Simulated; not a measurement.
A trial form of HfN

Method: DFT PBE, scalar-relativistic, plane waves, PAW. Cutoff 420 eV, Gaussian smearing, Γ-centred meshes. Cell and atoms relax on a converged mesh. In metals the finer mesh still leaves noise of several meV/atom or more. The steps can't lower the symmetry of their start. No spin polarisation.

Recipe of this trial structure of HfN: species swapped into a database cell of WC (P-6m2, No. 187), with Hf on the W sites and N on the C sites. Its size is a rough estimate.

Space group P-6m2 (No. 187). a = 3.060 Å, b = 3.060 Å, c = 2.987 Å, α = 90.00°, β = 90.00°, γ = 120.00°
| atom | site | symmetry | x | y | z |
| --- | --- | --- | --- | --- | --- |
| Hf | 1a | -6m2 | 0.0000 | 0.0000 | 0.0000 |
| N | 1f | -6m2 | 0.6667 | 0.3333 | 0.5000 |

The zero of energy is the elements' standard structures at the same level (N₂ as a molecule); no fitted shifts are applied.

Question: Describe the relaxed structure.

Answer: The symmetry stays P-6m2 (No. 187). The end has the tungsten carbide type. The volume per atom stays near 12.1 Å³. The shortest distance stays 2.31 Å (Hf–N). Conventional cell: a = 3.100 Å, c = 2.911 Å. Hf has 6 N at 2.31 Å, 2 Hf at 2.91 Å and 6 Hf at 3.10 Å; N has 6 Hf at 2.31 Å.

```xyz
2
Lattice="3.1002 0.0000 0.0000 -1.5501 2.6849 0.0000 0.0000 0.0000 2.9109" Properties=species:S:1:pos:R:3 pbc="T T T"
Hf    0.0000    0.0000    0.0000
N     1.5501    0.8950    1.4555
```

Question: Give its energy and gap.

Answer: The energy over the elements is −1.28 eV/atom. The gap on the 24×24×18 mesh of the 2-atom cell is 0 eV (a metal).

The last run used Gaussian smearing of 0.10 eV. These runs have no spin–orbit coupling, which can matter for Hf. The cell is a metal run without spin; a magnetic state may lie lower. A structure relaxed within its symmetry needn't be a true minimum. Another cell of HfN relaxed alike, in Fm-3m (a cell as deposited in COD), lies 0.38 eV/atom lower, so this cell isn't the stable form at this level.

Wall times with 2 atoms in the input, where recorded: PBE single point, 1.5 s; PBE cell relaxation (2 runs), 31 s to 4.9 min each. They ran on one thread of Arm Neoverse V1. Launch command: `dft run input.yaml --threads 1 --pin off --max-ram 2560MiB --backend cpu --events-out ev --progress --plain --runs-dir out`. This isn't a like-for-like benchmark. The hosts were shared, so the times are rough. The program was a development build.
